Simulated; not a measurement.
SrFe2As2:

```xyz
5
Lattice="0.0000 2.7891 6.1482 2.7588 0.0000 6.1482 2.7588 2.7891 0.0000" Properties=species:S:1:pos:R:3 pbc="T T T"
Sr    0.0000    0.0000    0.0000
As    2.7588    2.7891    7.8550
As    2.7588    2.7891    4.4415
Fe    1.3794    1.3946    3.0741
Fe    4.1381    4.1837    9.2224
```

Base run:

- Program: an electronic-structure code
- Functional: PBEsol
- Potentials or basis: built-in PAW
- Cutoff: 420 eV (not typed: the program's choice for these potentials)
- k mesh: 7 × 7 × 7
- Occupations: fermi-dirac, width 0.05 eV
- Spin: no spin polarisation

Its results: band gap on the k mesh none (metal or under the smearing width); pressure -9.4 GPa; largest force 1.706 eV/Å.

Task: The run is repeated on the same cell with these changes: spin from no spin polarisation to collinear spin, ferromagnetic start. What comes out?

Result: Band gap on the k mesh none (metal or under the smearing width); pressure -5.6 GPa; net moment 0.00 μB per cell; site moments Sr +0.00; As -0.00; Fe -1.69, +1.69 μB; largest force 1.032 eV/Å.

Caveats: the PAW data sets come from PBE, with cores solved anew for the run's functional, which leaves a small shift of forces and pressure; forces of over 1 eV/Å show positions far from the minimum, so gaps and moduli don't describe the material at rest; the starting moments weren't kept (some runs).

Of two timed runs behind this (PBEsol single point; inputs of 5 atoms), the shorter needed 7.5 s of wall time and the longer 1.8 min, on 2 threads of Intel Xeon 6975P-C (Granite Rapids). Launch command: `dft run input.yaml --threads 2 --pin off --max-ram 5632MiB --backend cpu --events-out ev --progress --plain --runs-dir out`. The hosts were shared with other jobs. The program was a development build.
